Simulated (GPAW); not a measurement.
## VH2 in GPAW: convergence with k mesh

Input of the first run (k mesh 3 × 3 × 3); the others differ in this setting and in those tied to it:

run.py

```python
from ase.dft.bandgap import bandgap
from ase.io import read, write
from ase.units import GPa
from gpaw import GPAW, PW

atoms = read('POSCAR')
atoms.set_initial_magnetic_moments([2.0, 0.0, 0.0])

calc = GPAW(mode=PW(600),
            xc='PBE',
            kpts={'size': (3, 3, 3), 'gamma': True},
            occupations={'name': 'fermi-dirac', 'width': 0.05},
            nbands=18,
            convergence={'density': 1e-05, 'energy': 1e-05},
            maxiter=100,
            txt='gpaw.txt')
atoms.calc = calc
energy = atoms.get_potential_energy()
forces = atoms.get_forces()
stress = atoms.get_stress()
calc.write('gs.gpw')
write('result.traj', atoms)
print(f'Energy: {energy:.6f} eV')
print('Forces (eV/A):')
print(forces.round(4))
print('Stress (GPa):', (stress / GPa).round(3))
print('Moments:', calc.get_magnetic_moments().round(3))
print('Fermi level:', round(calc.get_fermi_level(), 4), 'eV')
print(f'Gap: {bandgap(calc)[0]:.4f} eV, direct: {bandgap(calc, direct=True)[0]:.4f} eV')
```

Contents of POSCAR:

```
VH2
1.0
    0.0000000000      2.1355000000      2.1355000000
    2.1355000000      0.0000000000      2.1355000000
    2.1355000000      2.1355000000      0.0000000000
V H
1 2
Direct
    0.0000000000      0.0000000000      0.0000000000
    0.7500000000      0.7500000000      0.7500000000
    0.2500000000      0.2500000000      0.2500000000
```

Potentials or basis: GPAW PAW data sets (gpaw-data 1.2.1), pw.

Command:

```bash
$ OMP_NUM_THREADS=1 python run.py
```

Hardware: 1 thread of Arm Neoverse V1, on a shared host.

Task: The values tried are 3 × 3 × 3, 4 × 4 × 4, 5 × 5 × 5, 6 × 6 × 6, 7 × 7 × 7, 8 × 8 × 8, 10 × 10 × 10, 12 × 12 × 12, 14 × 14 × 14, loosest first. From which on does the pressure stay within 0.1 GPa of the tightest run that finished?

Result: From 10 × 10 × 10 on.

| k mesh | energy less the tightest run, at zero smearing (meV/atom) | pressure (GPa) | largest site moment (μB) | SCF cycles | CPU time (s) | peak memory (GiB) |
| --- | --- | --- | --- | --- | --- | --- |
| 3 × 3 × 3 | 20.44 | -4.57 | 0.31 | 12 | 6.4 | 0.14 |
| 4 × 4 × 4 | 30.69 | -3.94 | 0.54 | 18 | 13 | 0.14 |
| 5 × 5 × 5 | 9.19 | -4.54 | 0.56 | 13 | 11 | 0.14 |
| 6 × 6 × 6 | -7.21 | -6.05 | 0.00 | 15 | 18 | 0.14 |
| 7 × 7 × 7 | 0.06 | -5.81 | 0.00 | 22 | 31 | 0.14 |
| 8 × 8 × 8 | 4.02 | -5.64 | 0.00 | 18 | 35 | 0.15 |
| 10 × 10 × 10 | -1.38 | -5.85 | 0.00 | 14 | 43 | 0.16 |
| 12 × 12 × 12 | 0.90 | -5.76 | 0.00 | 15 | 68 | 0.17 |
| 14 × 14 × 14 | 0.00 | -5.79 | 0.00 | 14 | 94 | 0.19 |

Against the tightest run, the energy stays within 1 meV/atom from 12 × 12 × 12 on; the largest site moment stays within 0.02 μB from 6 × 6 × 6 on. Meshes of other sizes hit other points, so gaps and Fermi surfaces needn't settle smoothly. The tightest run that finished is the yardstick and may itself not be fully converged.
